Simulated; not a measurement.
**ZnGaAsSe: the cell at several levels of theory**

Cell and atoms of ZnGaAsSe, database structure are relaxed in turn with PBE, r2SCAN and PBEsol.

Program: an electronic-structure code. PAW datasets, plane waves, zero pressure. Calculated at 0 K for a non-magnetic cell.

**1. Starting point**

It is trigonal, R3m (No. 160); conventional cell a = 4.058 Å, c = 19.922 Å, 23.67 Å³ an atom. Around Zn lie 1 As at 2.46 Å and 3 Se at 2.50 Å; around Ga lie 3 As at 2.47 Å and 1 Se at 2.51 Å; around As lie 1 Zn at 2.46 Å and 3 Ga at 2.47 Å; around Se lie 3 Zn at 2.50 Å and 1 Ga at 2.51 Å.

The structure in full:

```
CELL_PARAMETERS angstrom
2.02878 1.17132 6.64064
-2.02878 1.17132 6.64064
0.00000 -2.34264 6.64064
ATOMIC_POSITIONS crystal
Zn 0.00187 0.00187 0.00187
Ga 0.49840 0.49840 0.49840
As 0.12546 0.12546 0.12546
Se 0.62427 0.62427 0.62427
```

**2. PBE: cell and atoms**

The input, input.yaml:

```yaml
crystal:
  lattice:
    - [2.0287835702, 1.1713187404, 6.6406380863]
    - [-2.0287835702, 1.1713187404, 6.6406380863]
    - [0.0, -2.3426374808, 6.6406380863]
  atoms:
    - { symbol: Zn, position: [0.001873, 0.001873, 0.001873] }
    - { symbol: Ga, position: [0.498398, 0.498398, 0.498398] }
    - { symbol: As, position: [0.125456, 0.125456, 0.125456] }
    - { symbol: Se, position: [0.624274, 0.624274, 0.624274] }
kpoints:
  mp_grid: { grid: [6, 6, 6] }
hamiltonian:
  xc: pbe
scf:
  occupations: { method: fermi_dirac, width: 0.02 }
relax:
  f_tol: 0.005
  cell: {}
output:
  write_density: true
  write_potential: true
  elf: true
  volumetric_format: npy
```

Launch:

```
> dft run input.yaml --threads 2 --pin off --max-ram 2211MiB --backend cpu --events-out ev --progress --plain --runs-dir out
```

Further steps of the session: r2SCAN: cell and atoms; Relaxation with PBEsol.

What does the calculation give? Wanted: for each run, a; c; volume; space group; SCF geometries.

As calculated:

```
 level  a (Å)   c (Å)  volume (Å³/atom)  space group  SCF geometries
   PBE  4.056  19.945            23.683          R3m               4
r2SCAN  4.003  19.700            22.783          R3m               5
PBEsol  3.991  19.615            22.549          R3m               5
```

What this shows: The first relaxation changed the volume by +0.1 % from the start. PBEsol gives the smallest cell and PBE the largest; they differ by 5.0 % in volume, a mean of 1.6 % in length.

Wall times with 4 atoms in the input: PBE relaxation, 18 s; PBEsol relaxation, 21 s; r2SCAN relaxation, 41 s. They ran on 2 threads of Intel Xeon Platinum 8488C (Sapphire Rapids). This isn't a like-for-like benchmark. The hosts were shared with other jobs. The program was a development build.
